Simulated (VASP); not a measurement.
Set up this calculation in VASP 6.6.1, as the native input.

| Quantity | Value |
| --- | --- |
| Task | relaxation of cell and atoms |
| Functional | PBEsol |
| Dispersion | D3(BJ) |
| Potentials or basis | VASP PAW PBE potentials, release 64 (Se, Li_sv) |
| Cutoff | 600 eV |
| k mesh | 8 × 8 × 8 |
| Occupations | fermi-dirac, width 0.05 eV |
| Spin | no spin polarisation |
| Further INCAR settings | ALGO = Normal; EDIFF = 1e-06; IBRION = 2; EDIFFG = -0.01; NSW = 40; ISIF = 3 |

The structure of Li2Se lies in POSCAR:

```
Li2Se
1.0
    0.0000000000      3.0025000000      3.0025000000
    3.0025000000      0.0000000000      3.0025000000
    3.0025000000      3.0025000000      0.0000000000
Se Li
1 2
Direct
    0.0000000000      0.0000000000      0.0000000000
    0.7500000000      0.7500000000      0.7500000000
    0.2500000000      0.2500000000      0.2500000000
```

The input as run:

INCAR

```
SYSTEM = Li2Se
ALGO = Normal
EDIFF = 1E-6
EDIFFG = -0.01
ENCUT = 600
GGA = PS
IBRION = 2
ISIF = 3
ISMEAR = -1
IVDW = 12
LASPH = .True.
LCHARG = .False.
LREAL = .False.
LWAVE = .False.
NELM = 80
NSW = 40
PREC = Accurate
SIGMA = 0.05
```

KPOINTS

```
k-points
0
Gamma
  8 8 8
  0 0 0
```

Potentials or basis: VASP PAW PBE potentials, release 64 (Se, Li_sv).

Command:

```console
$ cat potpaw_PBE.64/Se/POTCAR potpaw_PBE.64/Li_sv/POTCAR > POTCAR
$ mpirun -np 1 vasp_std > vasp.out
```

It gave:

```json
{"Relaxed volume": "16.44 Å³/atom", "Relaxed cell": "a = 4.116 Å, b = 4.116 Å, c = 4.116 Å, α = 60.00°, β = 60.00°, γ = 60.00°", "Space group after relaxing (to 0.05 Å)": "Fm-3m (No. 225)", "Energy gained by relaxing": "16.7 meV/atom", "Ionic steps": "4", "Pressure after relaxing": "0.0 GPa", "Band gap on the k mesh": "2.74 eV, indirect (least direct gap 3.65 eV)", "Dispersion energy per atom": "-0.255 eV"}
```

Caveat: the cutoff is under 1.25 times the usual one of these potentials, so pressure, stress and relaxed cells hold a basis-set (Pulay) error; the PAW data sets were made with another functional, which shifts forces and pressure a little.

Wall time 22 s on 1 thread of Intel(R) Xeon(R) 6975P-C (Granite Rapids), on a shared host, peak memory 0.23 GiB.
